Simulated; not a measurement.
Crystal: PbO (Litharge).

```xyz
4
Lattice="3.9900 0.0000 0.0000 0.0000 3.9900 0.0000 0.0000 0.0000 5.0100" Properties=species:S:1:pos:R:3 pbc="T T T"
Pb    1.9950    0.0000    3.8076
Pb    0.0000    1.9950    1.2024
O     1.9950    1.9950    0.0000
O     0.0000    0.0000    0.0000
```

Base run:

- Program: an electronic-structure code
- Functional: B3LYP
- Potentials or basis: built-in PAW
- Cutoff: 420 eV (not typed: the program's choice for these potentials)
- k mesh: 4 × 4 × 3
- Occupations: fermi-dirac, width 0.05 eV
- Spin: no spin polarisation

Its results: band gap on the k mesh 2.34 eV, indirect (least direct gap 3.63 eV); pressure 2.9 GPa; largest force 0.335 eV/Å.

Problem. After a change of settings the same cell gave: band gap on the k mesh 2.41 eV, indirect (least direct gap 3.85 eV); pressure -3.7 GPa; largest force 0.880 eV/Å. Which change was it?
A. functional from B3LYP to HSE03
B. functional from B3LYP to PBEsol0
C. functional from B3LYP to HSE06
D. functional from B3LYP to HSEsol

Solution. B.

Caveats: spin-orbit coupling is left out, which as a rule narrows the gap of such compounds by several tenths of an eV; the PAW data sets come from PBE, with cores solved anew for the run's functional, which leaves a small shift of forces and pressure; the thresholds are loose for stress.

Time and hardware: 7 timed runs behind this (inputs of 4 atoms) needed 7 to 11 min of wall time each (median 7.6 min), on 2 threads of Intel Xeon at 2.5 GHz (Skylake/Cascade Lake). Among them: B3LYP band structure, 7 min; HSEsol band structure, 7.3 min; PBEsol0 band structure, 7.6 min; HSE06 band structure, 7.6 min. Each time covers all that its run computed. The hosts were shared, and the program was a development build.
